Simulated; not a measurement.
NbRu, settings compared

input.yaml:

```yaml
crystal:
  lattice:
    - [3.102356, 0.0, 0.0]
    - [0.0, 3.102356, 0.0]
    - [0.0, 0.0, 3.463095]
  atoms:
    - { symbol: Ru, position: [0.5, 0.5, 0.5] }
    - { symbol: Nb, position: [0.0, 0.0, 0.0] }
  symmetry: { tolerance: 0.0003 }
kpoints:
  mp_grid: { grid: [6, 6, 5], shift: [0, 0, 0] }
magnetization:
  spin_polarized: false
scf:
  occupations: { method: fermi_dirac, width: 0.0162 }
hamiltonian:
  pseudopotentials: { kind: paw }
  xc: pbe
basis:
  ecutwfc: 420
output:
  forces: true
  stress: true
  eigenvalues: true
  write_density: true
  write_potential: true
  elf: true
  volumetric_format: npy
```

The command:

```bash
dft run input.yaml --threads 1 --pin off --max-ram 2560MiB --backend cpu --events-out ev --progress --plain --runs-dir out
```

Origin of the cell: a database entry, scaled a little.

Output of this run (shortened):

```
Pseudopotentials: kind: paw
Pseudopotential: Ru, paw, valence charge 16, recommended cutoff 420 eV (normal), Ru.paw
Pseudopotential: Nb, paw, valence charge 13, recommended cutoff 420 eV (normal), Nb.paw
Functional definition: PBE
  exchange = pbe_x(kappa = kappa, mu = beta*pi^2/3)
  correlation = pbe_c(beta = beta)
Crystal: 2 atoms, lattice volume = 33.331 Å³
Basis set: ecut = 420 eV, 659 PW (Γ), exchange–correlation on 48×48×48 points (8 copies of the dense FFT grid, shifted against one another)
Bands: 19, of which v1, the nominal top of the filled ones, is band 15 counted from 1 (14 counted from 0)
Symmetry: 16 space group operations
Space group: P4/mmm (ITA 123), of the structure as read, at distance tolerance 9.7e-4 Å
k-points: 30 of 180
[… 4 lines left out …]
Initial density: superposition of atomic densities (neutral atoms: chi_scale 0, normalization atom), corrected by the library's trained network
Functional: x = pbe(κ = 0.804, μ = 0.219515), c = pbe(β = 0.066725)
SCF iter   1: F=—  HF=-10431.264689 eV  Δρ=8.17e-3  dr2=2.45e-2
SCF iter   2: F=—  HF=-10431.263876 eV  Δρ=4.04e-3  dr2=8.73e-3
SCF iter   3: F=—  HF=-10431.263190 eV  Δρ=9.88e-4  dr2=2.91e-4  defer=6
SCF iter   4: F=—  HF=-10431.263172 eV  Δρ=3.59e-4  dr2=5.70e-5  defer=7
SCF iter   5: F=—  HF=-10431.263185 eV  Δρ=5.82e-5  dr2=3.71e-7  defer=7
SCF iter   6: F=-10431.263185 eV  HF=-10431.263185 eV  Δρ=1.27e-5  dr2=3.12e-8
SCF 1 converged in 6 iterations: F = -10431.263185 eV  dr2 = 3.12e-8
SCF converged after 6 iterations
Free energy (F): -10431.263185 eV
Harris-Foulkes:  -10431.263185 eV  (|F-HF|=1.42e-8)
Internal energy: -10431.257412 eV  (E = F + TS)
E sigma→0 (E₀):  -10431.260298 eV
Entropy (-TS):   -0.005773 eV (-2.887 meV/atom)
Fermi energy:    19.494415 eV
--- Per-component energies (eV) ---
  E_band       = -172.972486
  E_kinetic    = 905.944388
  E_local      = -2152.318961  (includes V_loc(G=0)·N_el)
  E_nonlocal   = 461.860982
  E_hartree    = 695.770837
  E_xc         = -365.156833
  E_vxc        = -450.846537  (∫ρ·V_xc dr)
  E_paw        = -6533.886035  (= ΣΔE_a)
  E_vpaw       = -329.154787  (= ΣTr[D̂ρ^β])
  E_aug_tail   = -0.000173  (compensation charges beyond the density's cutoff)
  E_ewald      = -3443.471617
  E_smearing   = -0.005773  (= −TS)
  Σ components = -10431.263185   (vs F -10431.263185, Δ=0.00e0)
--- Forces (eV/Å), atoms counted from 1 ---
  atom   1  Ru     0.000000    -0.000000     0.000000
  atom   2  Nb     0.000000     0.000000     0.000000
  max |Σ_I F_I| component: 0.0 eV/Å
--- Stress (GPa, compression-positive) ---
       -9.943996       0.000000       0.000000
        0.000000      -9.943996       0.000000
        0.000000       0.000000      -6.350779
  P = ⅓ Tr σ = -8.7463 GPa (-87.463 kbar)
```

The same input was run again with these changes:

1. `hamiltonian.hubbard` default → { sites: [{ species: Ru, l: d, u_eff: 5.0 }], double_counting: fll }
2. `scf.algorithm` default → density_mixing
3. `scf.eigensolver.kind` default → davidson
4. `hamiltonian.hubbard` default → { sites: [{ species: Nb, l: d, u_eff: 4.0 }], double_counting: amf }

```
 run        end  SCF iterations  P (GPa)  max force component (eV/Å)  gap on mesh (eV)  moment (μB)  ΔE(σ→0) (meV/atom)
base  converged               6    -8.75                       0.000              none            –                   0
   1  converged              12    -8.19                       0.000              none            –                   –
   2  converged               6    -8.75                       0.000              none            –                0.00
   3  converged               6    -8.75                       0.000              none            –                0.00
   4  converged              16    -7.10                       0.000              none            –                   –
```

Energies are compared only where functional, datasets, charge and starting cell are the same.

Caveats of the base run: no moments, though an odd count or open d shells may carry them; the k mesh is coarse if the cell is a metal.

The base run took 1.3 s on 1 thread of Arm Neoverse V2, with other jobs on the host, peak memory 0.29 GiB, from the program's own first density.
